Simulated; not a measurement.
# PdCl2: varying the input, part 2 of 2

Aim: change settings of a sound input for PdCl2 at random, sound and unsound, see how each run ends, and step back from each failure until it runs.

DFT PBE, scalar-relativistic, plane waves, PAW for the reference; the trials change it, as their inputs show. Earlier steps stand in the parts before.

These settings were drawn at random to show what each does; none of the numbers is a converged property of the crystal.

The input of step 2, to which the differences refer:

```yaml
crystal:
  lattice:
    - [3.81, 0.0, 0.0]
    - [0.0, 11.0, 0.0]
    - [0.0, 0.0, 3.34]
  atoms:
    - { symbol: Pd, position: [0.0, 0.0, 0.5] }
    - { symbol: Pd, position: [0.5, 0.5, 0.0] }
    - { symbol: Cl, position: [0.827, 0.868, 0.0] }
    - { symbol: Cl, position: [0.673, 0.368, 0.5] }
    - { symbol: Cl, position: [0.327, 0.632, 0.5] }
    - { symbol: Cl, position: [0.173, 0.132, 0.0] }
basis:
  ecutwfc: 420
kpoints:
  mp_grid: { grid: [4, 2, 4] }
hamiltonian:
  xc: pbe
scf:
  occupations: { method: gaussian, width: 0.1 }
output:
  forces: true
  stress: true
  eigenvalues: true
```

## (9) Trial 5

Changes to input.yaml since step 2:

```diff
@@ -13,3 +13,4 @@
 basis:
-  ecutwfc: 420
+  ecutwfc: "38 Ry"
+  ecutrho_ratio: 4
 kpoints:
```

On the command line:

```
$ dft run input.yaml --threads 1 --pin off --max-ram 1331MiB --backend cpu --events-out ev --progress --plain --runs-dir out
```

What it wrote:

```text
Warning: RAYON_NUM_THREADS=1 ignored (pool sized by the plan → 1); use --threads N
Engine: dft, aarch64-unknown-linux-gnu
Pseudopotentials: kind: paw
Pseudopotential: Pd, paw, valence charge 18, recommended cutoff 420 eV (normal), Pd.paw
Pseudopotential: Cl, paw, valence charge 7, recommended cutoff 420 eV (normal), Cl.paw
Functional definition: PBE
  parameter kappa = 0.804
  parameter beta = 0.06672455060314922
  exchange = pbe_x(kappa = kappa, mu = beta*pi^2/3)
  correlation = pbe_c(beta = beta)
Crystal: 6 atoms, lattice volume = 139.979 Å³
Basis set: ecut = 517.016338673772 eV, 3743 PW (Γ), exchange–correlation on 60×180×50 points (8 copies of the dense FFT grid, shifted against one another)
Bands: 39, of which v1, the nominal top of the filled ones, is band 32 counted from 1 (31 counted from 0)
Symmetry: 8 space group operations
Space group: Pnnm (ITA 58), of the structure as read, at distance tolerance 5.2e-5 Å
k-points: 18 of 32
Non-local potential: Pd, projectors of the file, l = 0: 2, l = 1: 2, l = 2: 2, l = 3: 1
Non-local potential: Cl, projectors of the file, l = 0: 2, l = 1: 2, l = 2: 2
PAW form: soft (Blöchl's): semilocal exchange-correlation on the pseudo side does not see the compensation charge
PAW one-centre angular grid: Pd, 590 points (default); XC on 64 Gauss nodes
PAW one-centre angular grid: Cl, 110 points (default); XC on 64 Gauss nodes
Initial density: superposition of atomic densities (neutral atoms: chi_scale 0, normalization atom), corrected by the library's trained network
Initial wavefunctions: pseudopotential atomic-orbital guess
Functional: x = pbe(κ = 0.804, μ = 0.2195149727645171), c = pbe(β = 0.06672455060314922)
SCF iter   1: F=—  HF=-18266.365874 eV  |F-HF|=—  |Δ(HF+E_count)|=         —  Δρ=1.27e-3  dr2=8.60e-4  ethr=1.77e-3  ⟨swp⟩=7.3  Hψ=3131  notcnv=0  defer=13
preconditioner: auto → Resta (q_TF=auto, 2.395 Å⁻¹)  ε∞=5.6  [insulator: Δε(μ)=0.784 eV  Ē_g=10.099 eV  σ=0.100 eV  W_gap=1.00  n_scr=32 (ndim 8)  ℏωp=21.7 eV  f_vac=0.075  D(μ)=0.00/eV (n_scr^D=0)  ε∞_Penn≈5.6]
SCF iter   2: F=—  HF=-18266.367190 eV  |F-HF|=—  |Δ(HF+E_count)|=   1.32e-3  Δρ=7.12e-4  dr2=3.63e-4  ethr=1.34e-6  ⟨swp⟩=2.7  Hψ=1405  notcnv=0  defer=14
SCF iter   3: F=—  HF=-18266.367472 eV  |F-HF|=—  |Δ(HF+E_count)|=   2.82e-4  Δρ=3.53e-4  dr2=7.60e-5  ethr=5.68e-7  ⟨swp⟩=2.0  Hψ=828  notcnv=0
automatic band count: iteration 3 solves 38 bands in place of 39: the levels show a gap, and the empty bands left out lie too high to hold charge; the band table lists the bands solved (type scf.n_extra_bands for more)
SCF iter   4: F=—  HF=-18266.367579 eV  |F-HF|=—  |Δ(HF+E_count)|=   1.07e-4  Δρ=9.20e-5  dr2=9.89e-6  ethr=1.19e-7  ⟨swp⟩=2.0  Hψ=1168  notcnv=0
SCF iter   5: F=—  HF=-18266.367583 eV  |F-HF|=—  |Δ(HF+E_count)|=   3.93e-6  Δρ=3.51e-5  dr2=1.90e-6  ethr=1.55e-8  ⟨swp⟩=2.0  Hψ=1034  notcnv=0
SCF iter   6: F=-18266.367585 eV  HF=-18266.367584 eV  |F-HF|=9.05e-8  |Δ(HF+E_count)|=   1.09e-6  Δρ=7.18e-6  dr2=9.73e-8  ethr=1.56e-10  ⟨swp⟩=4.7  Hψ=2991  notcnv=0
SCF 1 converged in 6 iterations: F = -18266.367585 eV  dr2 = 9.73e-8
SCF converged after 6 iterations
Free energy (F): -18266.367585 eV
Harris-Foulkes:  -18266.367584 eV  (|F-HF|=9.05e-8)
Internal energy: -18266.367585 eV  (E = F + TS)
E sigma→0 (E₀):  -18266.367585 eV
Fermi energy:    5.847986 eV
--- Per-component energies (eV) ---
  E_band       = -809.823007
  E_kinetic    = 1669.698715
  E_local      = -7936.215272  (includes V_loc(G=0)·N_el)
  E_nonlocal   = 550.065592
  E_hartree    = 3230.060728
  E_xc         = -762.580664
  E_vxc        = -906.939957  (∫ρ·V_xc dr)
  E_paw        = -10137.928004  (= ΣΔE_a)
  E_vpaw       = -646.545954  (= ΣTr[D̂ρ^β])
  E_aug_tail   = 0.000304  (compensation charges beyond the density's cutoff)
  E_ewald      = -4879.468984
  E_smearing   = -0.000000  (= −TS)
  E_closure    = 0.000000  (closes the sum)
  Σ components = -18266.367585   (vs F -18266.367585, Δ=0.00e0)
--- Forces (eV/Å), atoms counted from 1 ---
  atom   1  Pd     0.00000000     0.00000000     0.00000000
  atom   2  Pd     0.00000000     0.00000000    -0.00000000
  atom   3  Cl    -0.00857568    -0.10438670     0.00000000
  atom   4  Cl     0.00857568    -0.10438670    -0.00000000
  atom   5  Cl    -0.00857568     0.10438670     0.00000000
  atom   6  Cl     0.00857568     0.10438670    -0.00000000
  max |Σ_I F_I| component: 2.78e-17 eV/Å
--- Stress (GPa, compression-positive) ---
        1.986298      -0.000000      -0.000000
       -0.000000       2.252162      -0.000000
       -0.000000      -0.000000       3.815923
  P = ⅓ Tr σ = 2.6848 GPa (26.848 kbar)
--- Band table (eV; the first three rows and the last of 18) ---
  k-point 0: bands = ["-78.3508", "-78.3508", "-44.4513", "-44.4512", "-44.4287", "-44.4287", "-43.3741", "-43.3741", "-10.2986", "-10.0606", "-9.6366", "-9.3375", "-0.4129", "0.1800", "0.2048", "0.2444", "1.9183", "2.0134", "2.3003", "2.9557", "3.0310", "3.1860", "3.3956", "3.4550", "3.5259", "3.5264", "4.1933", "4.1943", "4.3786", "4.5075", "5.2718", "5.4605", "6.8514", "7.1572", "10.0165", "11.2830", "11.5809", "11.8439"]
  k-point 1: bands = ["-78.3502", "-78.3502", "-44.4658", "-44.4658", "-44.4267", "-44.4267", "-43.3731", "-43.3731", "-9.9551", "-9.7664", "-9.5964", "-9.3906", "0.0018", "0.3199", "0.3398", "0.6275", "1.0297", "1.0370", "2.3815", "2.4712", "2.5947", "2.6138", "2.6420", "2.9547", "4.2003", "4.3480", "4.4697", "4.4985", "4.7495", "4.8131", "4.8136", "4.9162", "6.2433", "6.7482", "11.5696", "11.6206", "12.4511", "12.9660"]
  k-point 2: bands = ["-78.3496", "-78.3496", "-44.4804", "-44.4804", "-44.4246", "-44.4246", "-43.3721", "-43.3721", "-9.5030", "-9.5030", "-9.5008", "-9.5008", "-0.4218", "-0.4218", "0.7709", "0.7709", "1.4213", "1.4213", "1.7035", "1.7035", "2.2972", "2.2972", "3.4953", "3.4953", "3.7093", "3.7093", "3.9427", "3.9427", "4.6232", "4.6232", "5.2314", "5.2314", "7.0798", "7.0798", "11.4095", "11.4095", "13.5413", "13.5413"]
  k-point 17: bands = ["-78.3495", "-78.3495", "-44.4801", "-44.4801", "-44.4250", "-44.4250", "-43.3747", "-43.3747", "-9.4606", "-9.4606", "-9.3436", "-9.3436", "-0.2385", "-0.2385", "0.9186", "0.9186", "1.1509", "1.1509", "1.4320", "1.4320", "1.6254", "1.6254", "3.1394", "3.1394", "3.8620", "3.8620", "3.9876", "3.9876", "5.2251", "5.2251", "5.3187", "5.3187", "6.9785", "6.9785", "10.3438", "10.3438", "11.6515", "11.6515"]
```

Run time: 8.1 s. Hardware: 1 thread of an Arm CPU, shared host; peak memory 0.41 GiB.

The run converges in 6 SCF iterations on 18 irreducible k-points: energy 1.42 meV per atom below the reference, pressure 2.68 GPa, largest force 0.105 eV/Å, gap between the k-points 0.78 eV.

## (10) Summary of the trials

This closing draws on all 2 parts.

| trial | keys drawn | first outcome | set back | last run, energy against the reference (per atom) | its CPU time |
| --- | --- | --- | --- | --- | --- |
| 1 | the k-points, the outputs asked, the task | converged | none | 214 meV | 7.5 s |
| 2 | the structure, the SCF limits, the k-points, the occupations, the spin settings | refused | the spin settings, the structure | 224 meV | 1.4 s |
| 3 | the structure, the density cutoff | converged | none | -111 meV | 7.7 s |
| 4 | the Hubbard term, the dispersion correction, the k-points, the occupations, the functional | converged | none | n/a | 2.2 s |
| 5 | the wavefunction cutoff, the density cutoff | converged | none | -1.42 meV | 8 s |

Of the 5 drawn inputs in this table 4 converged at once. Energies (at zero smearing) are compared only where functional, U, dispersion, potentials, charge, fields and number of atoms are the reference's. Settings here are deliberately varied, not converged.
